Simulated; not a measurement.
## Yb on a Gd site in GdScSi, calculated

All numbers are calculated (PBEsol, collinear spin, no spin-orbit coupling; PAW set soft_2, 420 eV, k-mesh 3×3×3), not measured.

The relaxed host crystal (no gap at this level of theory):

```cif
data_structure
_symmetry_space_group_name_H-M 'P 1'
_symmetry_Int_Tables_number 1
_cell_length_a 8.2684
_cell_length_b 8.2684
_cell_length_c 8.2684
_cell_angle_alpha 150.818
_cell_angle_beta 150.818
_cell_angle_gamma 41.742
_cell_volume 134.09
loop_
_atom_site_label
_atom_site_type_symbol
_atom_site_fract_x
_atom_site_fract_y
_atom_site_fract_z
_atom_site_occupancy
Gd1 Gd 0.67798 0.67798 0.00000 1
Gd2 Gd 0.32202 0.32202 0.00000 1
Sc1 Sc 0.00000 0.50000 0.50000 1
Sc2 Sc 0.50000 0.00000 0.50000 1
Si1 Si 0.87466 0.87466 0.00000 1
Si2 Si 0.12534 0.12534 0.00000 1
```

Supercell of 24 atoms, rows of the matrix [[-1,0,0],[0,-2,-2],[2,0,2]] times the cell vectors; Yb on a Gd site at (0.678, 0.678, 0.000) in fractions of the cell above. Atoms are relaxed at the host's cell. The cell loses 1 of its 8 Gd, so this is a heavily doped crystal.

Q: How does the lattice relax around the defect?

A: Distances from the Yb atom (Å), by shell of the perfect crystal:

```csv
shell,perfect crystal,"relaxed, charge 0"
5 Si,3.05 (3.04 to 3.06),3.06
4 Sc,3.45,3.42
4 Gd,3.69,3.71
```

```json
{"charge": "0", "moment of the cell (μB)": "54.60", "moment on Yb (μB)": "0.01", "4f electrons on Yb": "13.7", "gap of the cell on the mesh (eV)": "0.00"}
```

At charge 0 the moment on Yb would suit Yb2+, but the cell's moment of 54.6 μB shows that further unpaired electrons or holes are there (moments: 7 Gd of 7.18).

Formation energy of the neutral defect: 0.35 eV, taking atoms from and to the elements' standard states (no corrections for gases), so it belongs to those chemical potentials alone.

Caveats: 4f shell without a U, which puts 4f levels too near the Fermi level; Gd without a U keeps its half-filled shell, but its 4f levels lie too near the Fermi level; open f or d shells may hold a state above the lowest; small supercell, so energies and levels can be off by tenths of an eV; the atoms kept the symmetry of the start, so a distorted state could lie lower.

Yb enters the Gd site in a state that looks close to divalent: its moment nearly vanishes and its 4f shell is almost full, whereas the Gd neighbours keep their half-filled shells. The large cell moment therefore comes mainly from parallel Gd 4f spins, with the remainder probably carried by polarised Gd 5d and Sc 3d conduction states rather than by a hole localised on Yb.

Divalent Yb is larger than trivalent Gd, yet the surroundings barely respond. The Si and Gd shells move out marginally, while the Sc shell contracts from 3.45 to 3.42 Å, so there is no uniform size-driven expansion. The fixed cell probably suppresses part of it.

The modest positive formation energy is consistent with Yb supplying one fewer valence electron than Gd to the metallic and Sc–Si framework bonding. A near-zero moment with 13.7 f electrons doesn't by itself separate a closed 4f shell from a nonmagnetic, hybridised mixed-valent state, so integer divalency remains an inference.

Wall time of the runs, where recorded: PBEsol single point (24 atoms), 60 s; PBEsol cell relaxation (6 atoms), 1.8 min; PBEsol relaxation (24 atoms), 4.8 min. They ran on 8 threads of Arm Neoverse V2. Launch command: `dft run input.yaml --threads 8 --pin off --max-ram 14336MiB --backend cpu --events-out ev --progress --plain --runs-dir out`. The times give a sense of scale, and aren't a controlled comparison. The machines were shared with other jobs. The program was a development build.
